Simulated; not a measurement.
Crystal: ZrO2.

```
Zr O
1.0
     7.66609    0.00000    0.00000
     0.00000    3.44779    0.00000
     0.00000    0.00000    5.42584
Zr O
4 8
Cartesian
  1.2999 2.5858 4.6448
  5.1330 2.5858 3.4940
  2.5331 0.8619 1.9318
  6.3662 0.8619 0.7811
  6.8230 2.5858 4.8374
  4.9321 0.8619 4.7153
  1.0990 0.8619 3.4234
  2.9899 2.5858 3.3013
  4.6762 0.8619 2.1245
  6.5671 2.5858 2.0024
  2.7340 2.5858 0.7105
  0.8431 0.8619 0.5884
```

Measurements of this composition are mostly on another form, of space group No. 14.

| Property | Result |
| --- | --- |
| Program | unnamed code |
| Task | relaxation of cell and atoms |
| Functional | PBE |
| Potentials or basis | built-in PAW |
| Cutoff | 420 eV (not typed: the program's choice for these potentials) |
| k mesh | 4 × 8 × 5 |
| Occupations | fermi-dirac, width 0.05 eV |
| Spin | no spin polarisation |

At the start: volume 11.95 Å³/atom.

Q: Where does the relaxation end?

A: It ends after 9 steps and the volume is 12.17 Å³/atom (+1.8 %); space group Pnma (No. 62, to 0.05 Å).

The path:
| step | energy change (eV) | largest force (eV/Å) | volume (Å³) |
| --- | --- | --- | --- |
| 1 | 0.0000 | 0.0832 | 143.41 |
| 2 | -0.0103 | 0.0492 | 146.46 |
| 3 | -0.0144 | 0.0242 | 145.88 |
| 4 | -0.0145 | 0.0180 | 145.87 |
| 5 | -0.0144 | 0.0138 | 145.92 |
| 6 | -0.0144 | 0.0093 | 145.93 |
| 7 | -0.0256 | 0.0090 | 145.93 |
| 8 | -0.0252 | 0.0007 | 146.05 |
| 9 | -0.0258 | 0.0006 | 146.05 |

Final structure:
```xyz
12
Lattice="7.7281 0.0000 0.0000 0.0000 3.4654 0.0000 0.0000 0.0000 5.4533" Properties=species:S:1:pos:R:3 pbc="T T T"
Zr    1.3139    2.5990    4.6808
Zr    5.1780    2.5990    3.4992
Zr    2.5502    0.8663    1.9541
Zr    6.4143    0.8663    0.7726
O     6.8847    2.5990    4.8513
O     4.9864    0.8663    4.7260
O     1.1223    0.8663    3.4540
O     3.0206    2.5990    3.3287
O     4.7075    0.8663    2.1246
O     6.6058    2.5990    1.9993
O     2.7418    2.5990    0.7273
O     0.8434    0.8663    0.6021
```

Caveat: the plane-wave basis is chosen anew once the cell has moved, so the energies of steps on either side of that aren't comparable; the pressure holds a Pulay correction of +0.6 GPa for the finite cutoff.

Cost: the PBE cell relaxation behind this (12 atoms in its input) took 73 s of wall time on 4 threads of Arm Neoverse V1, with a peak memory of 0.72 GiB. The command was `dft run input.yaml --threads 4 --pin off --max-ram 11264MiB --backend cpu --events-out ev --progress --plain --runs-dir out`. The host was shared, so the time is rough. The program was a development build.
